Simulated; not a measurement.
The cell is the one relaxed in the Materials Project (mp-635413), not relaxed further here; entries there can be hypothetical.

An input for Cs3Bi and the output that it gave: DFT, r2SCAN, all-electron PAW with datasets made for the crystal, scalar-relativistic.

Command: `dft run input.yaml --threads 1 --pin off --max-ram 4096MiB --backend cpu --events-out ev --progress --plain --runs-dir out` The run took 2.3 min on 1 thread of Intel(R) Xeon(R) 6975P-C (Granite Rapids) (shared host), peak memory 1.6 GiB.

```yaml
crystal:
  lattice:
    - [0.0, 4.696593825, 4.696593825]
    - [4.696593825, 0.0, 4.696593825]
    - [4.696593825, 4.696593825, 0.0]
  atoms:
    - { symbol: Cs, position: [0.25, 0.25, 0.25] }
    - { symbol: Cs, position: [0.75, 0.75, 0.75] }
    - { symbol: Cs, position: [0.5, 0.5, 0.5] }
    - { symbol: Bi, position: [0.0, 0.0, 0.0] }
kpoints:
  mp_grid: { grid: [8, 8, 8] }
  band_path:
    path:
      - [0.0, 0.0, 0.0]
      - [0.5, 0.0, 0.5]
      - [0.625, 0.25, 0.625]
      - [0.375, 0.375, 0.75]
      - [0.0, 0.0, 0.0]
      - [0.5, 0.5, 0.5]
      - [0.5, 0.25, 0.75]
      - [0.5, 0.0, 0.5]
    npoints: 8
scf:
  occupations: { method: fermi_dirac, width: 0.03 }
hamiltonian:
  xc: r2scan
  pseudopotentials: { kind: all_electron, datasets: crystal }
output:
  forces: true
  stress: true
  eigenvalues: true
  efg: { contact_densities: true }
```

Output:

```
hamiltonian.pseudopotentials.datasets: crystal makes datasets for this crystal and solves the spheres of its atoms anew in each pass: cutoff 300.0 eV, the density's 2100.0 eV; for an error of 0.50 meV an atom under PBE, 2.0 meV for the cell; an energy difference from a run of another recipe may be off by several times the error for the cell, under r2SCAN by more, where some 0.1 meV an atom stays at smaller errors; Cs in spheres of 1.376 Å, 19 of its electrons in bands; Bi in spheres of 1.376 Å, 15 of its electrons in bands
Cs, Bi: output.efg is read without spin–orbit coupling, which moves field gradients at and beside such atoms by some per cent and up to a factor of two; PAW files take it under magnetization.noncollinear and magnetization.spin_orbit
Engine: dft
Pseudopotentials: kind: all_electron
Pseudopotential: Cs, paw, valence charge 19, recommended cutoff 300 eV (normal), Koelling and Harmon's equation, gaussian nucleus
Pseudopotential: Bi, paw, valence charge 15, recommended cutoff 300 eV (normal), Koelling and Harmon's equation, gaussian nucleus
Functional definition: r2SCAN
  parameter k0 = 0.174
  parameter k1 = 0.065
  parameter a1 = 4.9479
  exchange = r2scan_x(k0 = k0, k1 = k1, a1 = a1)
  correlation = r2scan_c
Crystal: 4 atoms, lattice volume = 207.195 Å³
Basis set: ecut = 300 eV, 2421 PW (Γ), exchange–correlation on 150×150×150 points (27 copies of the dense FFT grid, shifted against one another)
Bands: 44, of which v1, the nominal top of the filled ones, is band 36 counted from 1 (35 counted from 0)
Symmetry: 48 space group operations
Space group: Fm-3m (ITA 225), of the structure as read, at distance tolerance 5.9e-5 Å
k-points: 29 of 512
Non-local potential: Cs, projectors of the file, l = 0: 2, l = 1: 1, l = 2: 3, l = 3: 2
Non-local potential: Bi, projectors of the file, l = 0: 1, l = 1: 1, l = 2: 2
PAW form: soft (Blöchl's): semilocal exchange-correlation on the pseudo side does not see the compensation charge
PAW one-centre angular grid: Cs, 590 points (default); XC on its mesh's 1853 points in the sphere
PAW one-centre angular grid: Bi, 590 points (default); XC on its mesh's 1809 points in the sphere
Initial density: superposition of atomic densities (neutral atoms: chi_scale 0, normalization atom)
Initial wavefunctions: pseudopotential atomic-orbital guess
Functional: x = r2scan, c = r2scan; τ floored in thin density (d = 2e-4 eV/Å³)
iter 1 solved again at ethr=8.08e-3 eV; its pass at ethr=1.00e-1 eV (dr2=5.81e0 eV) is discarded
SCF iter   1: F=—  HF=-1221519.622740 eV  |F-HF|=—  |Δ(HF+E_count)|=         —  Δρ=2.52e-2  dr2=5.58e0  dr2_τ=1.74e-2  ethr=8.08e-3  ⟨swp⟩=5.9  Hψ=7000  notcnv=0
preconditioner: auto → Resta (q_TF=auto, 2.288 Å⁻¹)  ε∞=2.5  [insulator: Δε(μ)=1.974 eV  Ē_g=10.855 eV  σ=0.030 eV  W_gap=1.00  n_scr=50 (ndim 8)  ℏωp=13.2 eV  f_vac=0.000  D(μ)=0.00/eV (n_scr^D=0)  ε∞_Penn≈2.5]
SCF iter   2: F=—  HF=-1221518.000486 eV  |F-HF|=—  |Δ(HF+E_count)|=    1.62e0  Δρ=1.14e-2  dr2=8.91e-1  dr2_τ=7.98e-3  ethr=7.75e-3  ⟨swp⟩=4.8  Hψ=3018  notcnv=0  defer=11
iter 3 solved again at ethr=4.04e-5 eV; its pass at ethr=1.24e-3 eV (dr2=2.91e-2 eV) is discarded
SCF iter   3: F=—  HF=-1221517.921261 eV  |F-HF|=—  |Δ(HF+E_count)|=   7.92e-2  Δρ=4.07e-3  dr2=2.91e-2  dr2_τ=1.80e-3  ethr=4.04e-5  ⟨swp⟩=5.2  Hψ=7036  notcnv=0  defer=21
SCF iter   4: F=—  HF=-1221517.929420 eV  |F-HF|=—  |Δ(HF+E_count)|=   8.16e-3  Δρ=1.73e-3  dr2=7.05e-3  dr2_τ=5.78e-5  ethr=4.04e-5  ⟨swp⟩=4.8  Hψ=3188  notcnv=0  defer=19
SCF iter   5: F=—  HF=-1221517.938928 eV  |F-HF|=—  |Δ(HF+E_count)|=   9.51e-3  Δρ=5.27e-4  dr2=6.34e-4  dr2_τ=2.02e-5  ethr=9.79e-6  ⟨swp⟩=2.1  Hψ=8648  notcnv=0  defer=4
SCF iter   6: F=—  HF=-1221517.939279 eV  |F-HF|=—  |Δ(HF+E_count)|=   3.51e-4  Δρ=2.39e-4  dr2=9.90e-5  dr2_τ=5.39e-6  ethr=8.81e-7  ⟨swp⟩=4.1  Hψ=3377  notcnv=0  defer=4
SCF iter   7: F=—  HF=-1221517.939086 eV  |F-HF|=—  |Δ(HF+E_count)|=   1.93e-4  Δρ=5.72e-5  dr2=6.51e-6  dr2_τ=3.93e-7  ethr=1.37e-7  ⟨swp⟩=3.2  Hψ=3425  notcnv=0  defer=2
SCF iter   8: F=—  HF=-1221517.939091 eV  |F-HF|=—  |Δ(HF+E_count)|=   5.13e-6  Δρ=1.52e-5  dr2=4.72e-7  dr2_τ=2.07e-8  ethr=9.04e-9  ⟨swp⟩=4.1  Hψ=2899  notcnv=0  defer=2
SCF iter   9: F=—  HF=-1221517.939092 eV  |F-HF|=—  |Δ(HF+E_count)|=   1.25e-7  Δρ=3.23e-6  dr2=2.74e-8  dr2_τ=1.19e-9  ethr=6.56e-10  ⟨swp⟩=3.1  Hψ=2893  notcnv=0  defer=2
SCF iter  10: F=—  HF=-1221517.939094 eV  |F-HF|=—  |Δ(HF+E_count)|=   2.36e-6  Δρ=1.62e-6  dr2=1.94e-9  dr2_τ=3.99e-9  ethr=3.80e-11  ⟨swp⟩=4.9  Hψ=4136  notcnv=0  defer=1
SCF iter  11: F=—  HF=-1221517.939094 eV  |F-HF|=—  |Δ(HF+E_count)|=   3.73e-9  Δρ=3.32e-6  dr2=2.05e-8  dr2_τ=2.68e-9  ethr=2.69e-12  ⟨swp⟩=5.0  Hψ=3663  notcnv=0  defer=1
SCF iter  12: F=—  HF=-1221517.939094 eV  |F-HF|=—  |Δ(HF+E_count)|=   1.61e-8  Δρ=1.08e-6  dr2=3.21e-9  dr2_τ=1.90e-10  ethr=2.69e-12  ⟨swp⟩=4.9  Hψ=3252  notcnv=0  defer=1
SCF iter  13: F=-1221517.939094 eV  HF=-1221517.939094 eV  |F-HF|=2.33e-10  |Δ(HF+E_count)|=   3.96e-9  Δρ=2.91e-7  dr2=2.36e-10  dr2_τ=1.28e-11  ethr=2.69e-12  ⟨swp⟩=4.9  Hψ=3147  notcnv=0  defer=1
SCF 1 converged in 13 iterations: F = -1221517.939094 eV  dr2 = 2.36e-10
  Residual-converged pass: ⟨swp⟩=4.1  Hψ=2146  notcnv=0  max |occ|·‖R‖ = 6.6e-6 eV (tolerance 6.7e-6 eV)  dr2=2.40e-10  dr2_τ=1.32e-11  dr2_onsite=4.41e-8  max |Δocc| = 1.6e-12
  greatest PAW one-centre occupation: 0.993 electrons in one spin orbital (limit 2), on the Cs atom at site 1 (counted from 0), in its partial waves of l = 2
NSCF: frozen V_eff on 57 k-points
SCF converged after 13 iterations
Free energy (F): -1221517.939094 eV
Harris-Foulkes:  -1221517.939094 eV  (|F-HF|=2.33e-10)
Internal energy: -1221517.939094 eV  (E = F + TS)
E sigma→0 (E₀):  -1221517.939094 eV
Entropy (-TS):   -0.000000 eV (-0.000 meV/atom)
Past the cutoff: the bands carry plane waves up to 2.50 times it, of which those up to 1.5 times it add -0.001046 eV an atom, each by itself; the spheres take 0.000344 eV an atom off the energy for waves past 2.50 times it
Past the cutoffs: a stress includes 0.0013 GPa for waves and charges beyond them, in addition to the slope of what the spheres take
In the spheres:  the bands' charges fall short by 4.4e-5 e at most (sound up to 1e-3)
Fermi energy:    8.776359 eV
--- Per-component energies (eV) ---
  The terms above E_closure are by the made datasets' own strengths, without shells solved beside the bands.
--- Forces (eV/Å), atoms counted from 1 ---
  atom   1  Cs    -0.00000000     0.00000000     0.00000000
  atom   2  Cs     0.00000000     0.00000000    -0.00000000
  atom   3  Cs     0.00000000    -0.00000000    -0.00000000
  atom   4  Bi    -0.00000000     0.00000000     0.00000000
  max |Σ_I F_I| component: 2.54e-17 eV/Å
--- Stress (GPa, compression-positive) ---
       -0.077888       0.000000       0.000000
        0.000000      -0.077888       0.000000
        0.000000      -0.000000      -0.077888
  P = ⅓ Tr σ = -0.0779 GPa (-0.779 kbar)
--- PAW observables at the nuclei: V_zz in 10²¹ V/m², potentials from the cell's mean, atoms counted from 1 ---
  atom   1  Cs V_zz =    +0.000000   η = 0.0000   by run symmetry: forbidden
            electrostatic potential = -9373.427565 V   contact ρ = 1897029.643756 e/Å³
  atom   2  Cs V_zz =    -0.000000   η = 0.0000   by run symmetry: forbidden
            electrostatic potential = -9373.427565 V   contact ρ = 1897029.643756 e/Å³
  atom   3  Cs V_zz =    +0.000000   η = 0.0000   by run symmetry: forbidden
            electrostatic potential = -9372.423400 V   contact ρ = 1897019.393065 e/Å³
  atom   4  Bi V_zz =    -0.000000   η = 0.0000   by run symmetry: forbidden
            electrostatic potential = -17827.373119 V   contact ρ = 17854763.297745 e/Å³
--- Band table (eV; the first three rows and the last of 29) ---
  k-point 0: bands = ["-64.1576", "-64.1576", "-64.1576", "-64.1533", "-64.1533", "-63.1733", "-63.1733", "-63.1733", "-63.1733", "-63.1716", "-63.1716", "-63.1716", "-63.1716", "-63.1716", "-63.1716", "-16.0555", "-15.1017", "-15.0666", "-13.0450", "-13.0450", "-13.0450", "-13.0383", "-13.0383", "-2.6042", "-2.6042", "-2.6042", "-1.7302", "-1.7302", "-1.7302", "-1.4010", "-1.4010", "-1.4010", "-0.7559", "7.9775", "7.9775", "7.9775", "9.1287", "9.7893", "9.7893", "11.7117"]
  k-point 1: bands = ["-64.1576", "-64.1576", "-64.1576", "-64.1533", "-64.1533", "-63.1733", "-63.1733", "-63.1733", "-63.1733", "-63.1716", "-63.1716", "-63.1716", "-63.1716", "-63.1716", "-63.1716", "-16.0541", "-15.1016", "-15.0686", "-13.0450", "-13.0450", "-13.0448", "-13.0383", "-13.0383", "-2.6124", "-2.6124", "-2.6113", "-1.7161", "-1.7161", "-1.7031", "-1.4770", "-1.4066", "-1.4066", "-0.6879", "7.8004", "7.9575", "7.9575", "9.5410", "9.9630", "9.9630", "11.5007"]
  k-point 2: bands = ["-64.1576", "-64.1576", "-64.1576", "-64.1533", "-64.1533", "-63.1733", "-63.1733", "-63.1733", "-63.1733", "-63.1716", "-63.1716", "-63.1716", "-63.1716", "-63.1716", "-63.1716", "-16.0507", "-15.1004", "-15.0741", "-13.0449", "-13.0449", "-13.0444", "-13.0383", "-13.0383", "-2.6311", "-2.6311", "-2.6282", "-1.6900", "-1.6819", "-1.6819", "-1.5538", "-1.4213", "-1.4213", "-0.5818", "7.6336", "7.9276", "7.9276", "10.3196", "10.4197", "10.4197", "11.0601"]
  k-point 28: bands = ["-64.1576", "-64.1576", "-64.1576", "-64.1533", "-64.1533", "-63.1733", "-63.1733", "-63.1733", "-63.1733", "-63.1716", "-63.1716", "-63.1716", "-63.1716", "-63.1716", "-63.1716", "-16.0426", "-15.0923", "-15.0923", "-13.0448", "-13.0442", "-13.0442", "-13.0383", "-13.0383", "-2.7691", "-2.6277", "-2.6277", "-1.7924", "-1.7149", "-1.4967", "-1.4967", "-1.4509", "-1.4448", "-0.4431", "7.8689", "7.8689", "8.1724", "10.2486", "10.7177", "10.7177", "11.0529"]
```
